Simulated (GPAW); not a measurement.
Here is a GPAW 26.7.0 calculation.

The input run.py:

```python
from ase import Atoms
from ase.calculators.mixing import SumCalculator
from ase.filters import FrechetCellFilter
from ase.io import write
from ase.optimize import BFGS
from dftd3.ase import DFTD3
from gpaw import GPAW, PW, setup_paths

setup_paths.insert(0, '.')

atoms = Atoms(['Sr', 'Fe', 'O', 'O', 'O'],
              cell=[[3.8288137933, 0.0, 0.0],
                    [0.0, 3.8288137933, 0.0],
                    [0.0, 0.0, 3.8288137933]],
              scaled_positions=[[0.0, 0.0, 0.0],
                                [0.5, 0.5, 0.5],
                                [0.5, 0.5, 0.0],
                                [0.5, 0.0, 0.5],
                                [0.0, 0.5, 0.5]],
              pbc=True)
atoms.set_initial_magnetic_moments([0.0, 3.0, 0.0, 0.0, 0.0])

calc = GPAW(mode=PW(800),
            xc='PBEsol',
            kpts={'size': (5, 5, 5), 'gamma': True},
            occupations={'name': 'fermi-dirac', 'width': 0.05},
            nbands=33,
            convergence={'density': 1e-05, 'forces': 0.0001},
            maxiter=150,
            txt='gpaw.txt')
atoms.calc = SumCalculator([calc, DFTD3(method='pbesol', damping='d3zero')])
opt = BFGS(FrechetCellFilter(atoms), trajectory='relax.traj', logfile='-')
done = opt.run(fmax=0.02, steps=60)
calc.write('gs.gpw')
write('result.traj', atoms)
print('Converged:', done)
print('Cell:', atoms.cell.cellpar().round(4))
print('Volume:', round(atoms.get_volume(), 4))
print(atoms.get_scaled_positions().round(5))
```

Potentials or basis: PAW data sets generated in the run's folder for this functional, pw.

The run is started by

```console
$ gpaw-setup -f PBEsol Fe O Sr
$ OMP_NUM_THREADS=1 python run.py
```

Question: What does it give for the band gap on the k mesh?

Answer: None (metal or under the smearing width).

Question: Estimate the relaxed cell.

Answer: a = 3.780 Å, b = 3.780 Å, c = 3.780 Å, α = 90.00°, β = 90.00°, γ = 90.00°.

Question: Predict the space group after relaxing (to 0.05 Å).

Answer: Pm-3m (No. 221).

Question: Estimate the net moment.

Answer: 3.09 μB per cell.

Step by step:
```tsv
step	energy change (eV)	largest force (eV/Å)	pressure (GPa)	volume (Å³)
1	0.0000	0.0000	-6.64	56.13
2	-0.0084	0.0000	-6.02	55.91
3	-0.0426	0.0000	0.50	53.85
4	-0.0431	0.0000	-0.03	54.00
```

Caveat: each step starts from the last one's moments, so a moment once lost doesn't come back; the real-space grid changes only in steps as the cell moves; a cell with one magnetic atom can't hold antiferromagnetic order, which such compounds often take; semilocal functionals often make such compounds metallic where correlation or magnetic order opens a gap, which also shifts bond lengths; pairwise dispersion overbinds metals, which lowers pressure and volume. With open d or f shells a metallic result of PBEsol can be an artefact of self-interaction; +U or a hybrid may open a gap.

Time and hardware: the PBEsol+D3 cell relaxation behind this (5 atoms in its input) took 2 min on one thread of Arm Neoverse V2. The host was shared with other jobs.
